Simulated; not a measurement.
## Er: a scan of SCF settings

The cell (2 atoms) is Er as an experimental structure (space group P6_3/mmc). Source: COD entry 9008496; the sample's temperature and pressure aren't taken into account, and it need not be the stable phase.

```
CELL_PARAMETERS angstrom
3.55000 0.00000 0.00000
-1.77500 3.07439 0.00000
0.00000 0.00000 5.59000
ATOMIC_POSITIONS crystal
Er 0.33333 0.66667 0.25000
Er 0.66667 0.33333 0.75000
```

Numbers behind element symbols give the atom's place in this list.

These are results of DFT, PBE, PAW, plane waves, scalar-relativistic, not measurements.

```yaml
plane_wave_cutoff: 420 eV
k_point_mesh: 8×8×5 (Γ-centred)
occupations: Fermi–Dirac smearing, 0.1 eV
valence_electrons: 44
spin: off
```

The starting density is a sum of atomic densities corrected by a trained network, so it is already close to self-consistency.

Spin–orbit coupling is left out, so orbital moments of the f shell are missing. A semilocal functional without U tends to delocalise d and f electrons. Spin is off, though the compound may be magnetic.

Command:
```sh
dft run input.yaml --threads 2 --pin off --max-ram 5120MiB --backend cpu --events-out ev --progress --plain --runs-dir out
```

Machine: 2 threads of Arm Neoverse V1, on a shared host.

Each row changes the named settings. The search for lower states is off throughout, and rows that name a mixer don't switch to direct minimisation unless they say so. “A, then B” is a new run with the settings A changed by B. Counts include iterations that the program adds to test a close or to solve more bands, and some failed runs stop two short of their limit.

| settings | iteration limit | outcome | wall time (s) | result against the default run |
| --- | --- | --- | --- | --- |
| default SCF settings | default | converged in 9 iterations | 1.9 | reference |
| Anderson, β 1.2, history 8 | 50 | input refused | 0.03 | invalid value for `scf.mixing.beta`: must be finite and in (0, 1]; got 1.2 |
| Anderson, β 1.2, history 8, then β lowered to 0.3 | 50 | converged in 14 iterations | 2.4 | the same free energy |
| Broyden, β 0.5, preconditioner Kerker | 50 | converged in 14 iterations | 2.4 | the same free energy |
| density-residual threshold 1e-3 eV | default | converged in 6 iterations | 1.4 | the same free energy, the program's other tests kept it going past the loose threshold |
| Gaussian smearing, width 2.0 eV | 50 | converged in 10 iterations | 2 | free energy shifted by -5175 meV/atom, zero-width estimate shifted by -1858 meV/atom, so these numbers say nothing of the material, pressure 7.1 GPa against 3.0 |
| Broyden, β 0.5, preconditioner LDOS | 50 | converged in 12 iterations | 2.2 | the same free energy |
| Anderson, β 0.02, history 2, no preconditioner | 50 | not converged after 50 iterations | 4.8 | slow |
| Anderson, β 0.02, history 2, no preconditioner, then iteration limit raised to 200 | 200 | converged in 66 iterations | 7.1 | the same free energy |
| Anderson, β 0.02, history 2, no preconditioner, then mixing history raised to 8 | 50 | converged in 13 iterations | 2.1 | the same free energy |
| Anderson, β 0.02, history 2, no preconditioner, then β raised to 0.5 | 50 | not converged after 50 iterations | 15 | oscillates |
| Fermi–Dirac width 0.003 eV, no switch to direct minimisation | 50 | converged in 15 iterations | 2.2 | free energy shifted by +382 meV/atom, zero-width estimate shifted by +116 meV/atom, pressure 1.6 GPa against 3.0 |
| Broyden, β 2.0, history 8 | 50 | input refused | 0.03 | invalid value for `scf.mixing.beta`: must be finite and in (0, 1]; got 2 |
| Broyden, β 2.0, history 8, then β lowered to 0.5 | 50 | converged in 14 iterations | 2.3 | the same free energy |
| Anderson, β 0.02, history 4, no preconditioner | 50 | converged in 26 iterations | 3.3 | the same free energy |
| Broyden, β 0.3, history 4, no preconditioner | 50 | converged in 11 iterations | 1.8 | the same free energy |

With the default settings (MSR1 mixing, preconditioner Kerker) the run converges, with no gap on the k-mesh. At the default threshold and band count the same state takes 9 iterations at best (“default SCF settings”) and 66 at worst (“Anderson, β 0.02, history 2, no preconditioner, then iteration limit raised to 200”). 4 of 16 runs gave no result.
